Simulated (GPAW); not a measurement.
# TaS2 (P6_3/mmc) in GPAW: notebook, part 2 of 2

GPAW 26.7.0. Earlier steps stand in the parts before.

## Step 3: Eps q, LDA+U

File run.py:

```python
import numpy as np
from ase import Atoms
from ase.dft.bandgap import bandgap
from ase.io import write
from gpaw import GPAW, PW
from gpaw.response.df import DielectricFunction

atoms = Atoms(['Ta', 'Ta', 'S', 'S', 'S', 'S'],
              cell=[[3.3385202152, 0.0, 0.0],
                    [-1.6692601076, 2.8912433174, 0.0],
                    [0.0, 0.0, 12.55107349]],
              scaled_positions=[[0.0, 0.0, 0.75],
                                [0.0, 0.0, 0.25],
                                [0.3333333333, 0.6666666667, 0.37346722],
                                [0.6666666667, 0.3333333333, 0.87346722],
                                [0.6666666667, 0.3333333333, 0.62653278],
                                [0.3333333333, 0.6666666667, 0.12653278]],
              pbc=True)

calc = GPAW(mode=PW(450),
            xc='LDA',
            kpts={'size': (7, 7, 2), 'gamma': True},
            occupations={'name': 'fermi-dirac', 'width': 0.05},
            setups={'S': 'v3', 'Ta': ':d,5.0'},
            nbands=-20,
            convergence={'density': 1e-06},
            maxiter=60,
            txt='gpaw.txt')
atoms.calc = calc
energy = atoms.get_potential_energy()
calc.write('gs.gpw')
write('result.traj', atoms)
print(f'Energy: {energy:.6f} eV')
print('Fermi level:', round(calc.get_fermi_level(), 4), 'eV')
print(f'Gap: {bandgap(calc)[0]:.4f} eV, direct: {bandgap(calc, direct=True)[0]:.4f} eV')

dense = calc.fixed_density(kpts={'size': (8, 8, 4), 'gamma': True},
                           nbands=91, convergence={'bands': 85},
                           update_fermi_level=True, txt='dense.txt')
dense.write('dense.gpw', mode='all')

df = DielectricFunction('dense.gpw', frequencies=np.array([0.0]), hilbert=False, eta=0.001,
                        ecut=50, nbands=85, txt='df.txt')
for q_c in [[0.125, 0.125, 0.0], [0.25, 0.25, 0.0], [0.375, 0.375, 0.0], [0.5, 0.5, 0.0], [0.75, 0.75, 0.0], [0.875, 0.875, 0.0], [0.125, 0.0, 0.0], [0.25, 0.0, 0.0], [0.375, 0.0, 0.0], [0.5, 0.0, 0.0], [0.75, 0.0, 0.0], [0.875, 0.0, 0.0]]:
    e0, e = df.get_dielectric_function(xc='RPA', q_c=q_c, filename=None)
    q = np.linalg.norm(2 * np.pi * np.array(q_c) @ atoms.cell.reciprocal())
    print(q_c, f'|q| = {q:.4f} 1/A: eps {e0[0].real:.4f} without, {e[0].real:.4f} with local fields')
```

Potentials or basis: the program's PAW data sets (release 1.2.1) made for this functional, newer versions, pw.

On the command line:

```
$ OMP_NUM_THREADS=1 python run.py
```

gpaw.txt:

```text
__  _  _
 | _ |_)|_||  |
 |__||  | ||/\| - 26.7.0

Input parameters:
  mode=PW(ecut=450.00000000000006),
  convergence={'density': 1e-06},
  kpts=MonkhorstPack(size=(7, 7, 2), gamma=True),
  maxiter=60,
  nbands=-20,
  occupations=Occupations(name='fermi-dirac', width=0.05),
  setups={'S': 'v3', 'Ta': ':d,5.0'},
  xc=XC(name='LDA')

Diagonalizing LCAO Hamiltonian
Converting LCAO to pw mode

            S

       Ta
            S

         S

       Ta
         S

Atoms  # Å, Bohr magnetons
|   | symbol |         x |        y |         z |    initial magnetic moments |
|---|--------|-----------|----------|-----------|-----------------------------|
| 0 |     Ta |  0.000000 | 0.000000 |  9.413305 | ( 0.0000,  0.0000,  0.0000) |
| 1 |     Ta |  0.000000 | 0.000000 |  3.137768 | ( 0.0000,  0.0000,  0.0000) |
| 2 |      S | -0.000000 | 1.927496 |  4.687415 | ( 0.0000,  0.0000,  0.0000) |
[... 162 lines left out ...]
|iter:   3| |  -36.647455 | -1.16 | -1.10 |
|iter:   4| |  -36.411386 | -1.76 | -1.40 |
|iter:   5| |  -36.397397 | -2.35 | -1.75 |
|iter:   6| |  -36.466205 | -2.85 | -2.11 |
|iter:   7| |  -36.403517 | -3.10 | -1.98 |
|iter:   8| |  -36.404694 | -4.54 | -2.87 |
|iter:   9| |  -36.405213c| -5.02 | -3.24 |
|iter:  10| |  -36.405269c| -5.85 | -3.76 |
|iter:  11| |  -36.405271c| -6.64 | -4.09 |
|iter:  12| |  -36.405270c| -7.73c| -4.75 |
|iter:  13| |  -36.405270c| -8.07c| -5.23 |
|iter:  14| |  -36.405270c| -8.68c| -5.74 |
|iter:  15| |  -36.405270c| -9.35c| -6.12c|

Converged in 15 steps
Energy contributions relative to reference atoms: (reference = -891146.588489)

Energy contributions:
  Kinetic:          22.026910
  Coulomb:         -27.946007
  Zero:             -0.395191
  External:          0.000000
  Xc:              -30.073853
  Entropy:          -0.034257
  Spinorbit:         0.000000
  ----------------------------
  Free energy:     -36.422398
  Extrapolated:    -36.405270

dipole moment: (-12.075553, -20.915471, -0.000009)  # |e|*Ang

Fermi level: 6.638
Eigenvalues  # (at kpt = [0.000, 0.000, 0.000])
| band index |      eig [eV] | occ [0-2] |
|------------|---------------|-----------|
|          0 |       -62.531 |     2.000 |
|        ... |               |           |
|         16 |         4.007 |     2.000 |
|         17 |         4.032 |     2.000 |
|         18 |         4.032 |     2.000 |
|         19 |         5.016 |     2.000 |
|         20 |         5.016 |     2.000 |
|         21 |         5.037 |     2.000 |
[... 8 lines left out ...]
|         30 |         9.870 |     0.000 |
|         31 |         9.870 |     0.000 |
|        ... |               |           |
|         44 |        18.105 |     0.000 |

No gap
No difference between direct/indirect transitions
# Writing to gs.gpw (mode='')
```

stdout:

```text
Energy: -36.405270 eV
Fermi level: 6.6383 eV
Gap: 0.0000 eV, direct: 0.0000 eV
[0.125, 0.125, 0.0] |q| = 0.4705 1/A: eps 27.6308 without, 13.5583 with local fields
[0.25, 0.25, 0.0] |q| = 0.9410 1/A: eps 5.4807 without, 4.0165 with local fields
[0.375, 0.375, 0.0] |q| = 1.4115 1/A: eps 2.9873 without, 2.4801 with local fields
[0.5, 0.5, 0.0] |q| = 1.8820 1/A: eps 2.0418 without, 1.8307 with local fields
[0.75, 0.75, 0.0] |q| = 2.8230 1/A: eps 1.3404 without, 1.2893 with local fields
[0.875, 0.875, 0.0] |q| = 3.2935 1/A: eps 1.1994 without, 1.1728 with local fields
[0.125, 0.0, 0.0] |q| = 0.2716 1/A: eps 87.5487 without, 38.4133 with local fields
[0.25, 0.0, 0.0] |q| = 0.5433 1/A: eps 18.8947 without, 10.1840 with local fields
[0.375, 0.0, 0.0] |q| = 0.8149 1/A: eps 7.5501 without, 5.0255 with local fields
[0.5, 0.0, 0.0] |q| = 1.0866 1/A: eps 4.3149 without, 3.2752 with local fields
[0.75, 0.0, 0.0] |q| = 1.6299 1/A: eps 2.4585 without, 2.0957 with local fields
[0.875, 0.0, 0.0] |q| = 1.9015 1/A: eps 2.0344 without, 1.7945 with local fields
```

df.txt:

```text
FrequencyGridDescriptor(from 0.000 to 0.000 eV, 1 points)
FrequencyGridDescriptor(from 0.000 to 0.000 eV, 1 points)

Calculating chi0 body with:
    Ground state adapter containing:
    Number of spins: 1
    Number of kpoints: 256
    Number of irreducible kpoints: 35
    Number of completely occupied states: 24
    Number of partially occupied states: 26

    Linear response parametrization:
    q_c: [0.125, 0.125, 0.0]
    Number of frequency points: 1
    Planewave cutoff: 50.0
    Number of bands: 85
    Number of planewaves: 98
    Broadening (eta): 0.001

Integrating chi0 body.
[... 18 lines left out ...]
    Linear response parametrization:
    q_c: [0.25, 0.25, 0.0]
    Number of frequency points: 1
    Planewave cutoff: 50.0
    Number of bands: 85
    Number of planewaves: 100
    Broadening (eta): 0.001

Integrating chi0 body.

Symmetries of q_c:
    Direct symmetries (Uq -> q): 2
    Indirect symmetries (TUq -> q): 0
In total 2 allowed symmetries.

Integral kind: response function

Finished calculating chi0

[... 9 further blocks of this kind ...]
Calculating chi0 body with:
    Ground state adapter containing:
    Number of spins: 1
    Number of kpoints: 256
    Number of irreducible kpoints: 35
    Number of completely occupied states: 24
    Number of partially occupied states: 26

    Linear response parametrization:
    q_c: [0.875, 0.0, 0.0]
    Number of frequency points: 1
    Planewave cutoff: 50.0
    Number of bands: 85
    Number of planewaves: 89
    Broadening (eta): 0.001

Integrating chi0 body.

Symmetries of q_c:
    Direct symmetries (Uq -> q): 2
    Indirect symmetries (TUq -> q): 0
In total 2 allowed symmetries.

Integral kind: response function

Finished calculating chi0
```

Hardware: 1 thread of Arm Neoverse V1, shared host.

What came out:

* Free energy: -36.4224 eV
* Band gap on the k mesh: none (metal or under the smearing width)

Caveat: response on these states lacks terms of the Hamiltonian; U without spin polarisation on a metal has little footing. Spin-orbit coupling is left out, which matters for the levels of Ta.

## Step 4: Band structure, vdW-DF, spin-orbit coupling, no magnetisation

File run.py:

```python
import numpy as np
from ase.dft.bandgap import bandgap
from ase.io import read, write
from gpaw import GPAW, PW
from gpaw.spinorbit import soc_eigenstates

atoms = read('POSCAR')

calc = GPAW(mode=PW(600),
            xc={'name': 'vdW-DF', 'backend': 'libvdwxc'},
            kpts={'size': (6, 6, 2), 'gamma': True},
            occupations={'name': 'fermi-dirac', 'width': 0.05},
            nbands=45,
            convergence={'density': 1e-05, 'energy': 1e-05},
            maxiter=150,
            txt='gpaw.txt')
atoms.calc = calc
energy = atoms.get_potential_energy()
forces = atoms.get_forces()
calc.write('gs.gpw')
write('result.traj', atoms)
print(f'Energy: {energy:.6f} eV')
print('Forces (eV/A):')
print(forces.round(4))
print('Fermi level:', round(calc.get_fermi_level(), 4), 'eV')
print(f'Gap: {bandgap(calc)[0]:.4f} eV, direct: {bandgap(calc, direct=True)[0]:.4f} eV')

path = atoms.cell.bandpath('GMKGALHA,LM,KH', npoints=100, eps=1e-4)
bs_calc = calc.fixed_density(kpts=path, symmetry='off', nbands=70,
                             convergence={'bands': 'CBM+6.0', 'eigenstates': 1e-6}, txt='bands.txt')
bs = bs_calc.band_structure()
bs.write('bs.json')
print(f'Gap on the path: {bandgap(bs_calc)[0]:.4f} eV')

soc = soc_eigenstates(bs_calc, theta=0, phi=0)
np.savetxt('soc_bands.dat', soc.eigenvalues(), fmt='%.4f')
mesh = soc_eigenstates('gs.gpw', theta=0, phi=0)
np.savetxt('soc_mesh.dat', mesh.eigenvalues(), fmt='%.4f')
print('Fermi level with spin-orbit coupling:', round(mesh.fermi_level, 4), 'eV')
```

File POSCAR:

```
TaS2
1.0
    3.3385202152      0.0000000000      0.0000000000
   -1.6692601076      2.8912433174      0.0000000000
    0.0000000000      0.0000000000     12.5510734900
Ta S
2 4
Direct
    0.0000000000      0.0000000000      0.7500000000
    0.0000000000      0.0000000000      0.2500000000
    0.3333333333      0.6666666667      0.3734672200
    0.6666666667      0.3333333333      0.8734672200
    0.6666666667      0.3333333333      0.6265327800
    0.3333333333      0.6666666667      0.1265327800
```

Potentials or basis: GPAW PAW data sets (gpaw-data 1.2.1), pw.

On the command line:

```
$ OMP_NUM_THREADS=1 python run.py
```

Hardware: 1 thread of Arm Neoverse V2, shared host.

The run converged. Its results:

```
Free energy             : -272.5871 eV
Largest force           : 0.817 eV/Å
Band gap along the path : none (metal or under the smearing width)
```

Forces on the atoms (eV/Å):
```
Ta   0.000  0.000  0.000
Ta   0.000  0.000  0.000
S    0.000  0.000  0.817
S    0.000  0.000  0.817
S    0.000  0.000 -0.817
S    0.000  0.000 -0.817
```

Levels at the corners of the path, in eV from the Fermi level:
```tsv
point	band 44	band 45	band 46	band 47	band 48	band 49	band 50	band 51	band 52	band 53
Γ	-1.36	-1.34	-1.34	-0.50	-0.50	0.73	0.73	1.60	1.60	3.04
M	-1.43	-1.35	-1.35	-1.04	-1.04	-0.31	-0.31	-0.05	-0.05	3.33
K	-2.46	-1.85	-1.85	-1.80	-1.80	0.44	0.44	0.81	0.81	2.23
Γ	-1.36	-1.34	-1.34	-0.50	-0.50	0.73	0.73	1.60	1.60	3.04
A	-1.46	-1.35	-1.35	-1.35	-1.35	1.31	1.31	1.31	1.31	3.08
L	-1.64	-1.33	-1.33	-1.33	-1.33	-0.13	-0.13	-0.13	-0.13	3.34
H	-2.62	-1.83	-1.83	-1.77	-1.77	0.45	0.45	0.83	0.83	2.25
A	-1.46	-1.35	-1.35	-1.35	-1.35	1.31	1.31	1.31	1.31	3.08
L	-1.64	-1.33	-1.33	-1.33	-1.33	-0.13	-0.13	-0.13	-0.13	3.34
M	-1.43	-1.35	-1.35	-1.04	-1.04	-0.31	-0.31	-0.05	-0.05	3.33
K	-2.46	-1.85	-1.85	-1.80	-1.80	0.44	0.44	0.81	0.81	2.23
H	-2.62	-1.83	-1.83	-1.77	-1.77	0.45	0.45	0.83	0.83	2.25
```

Caveat: the k mesh is coarse (spacing up to 0.36 Å⁻¹), so the values aren't converged; spin-orbit coupling was added after a scalar SCF, so levels and gaps hold it while energy, forces, pressure and moments don't; this program's spin-orbit splittings come out too wide for heavy elements; the PAW data sets were made with another functional, which shifts forces and pressure a little.
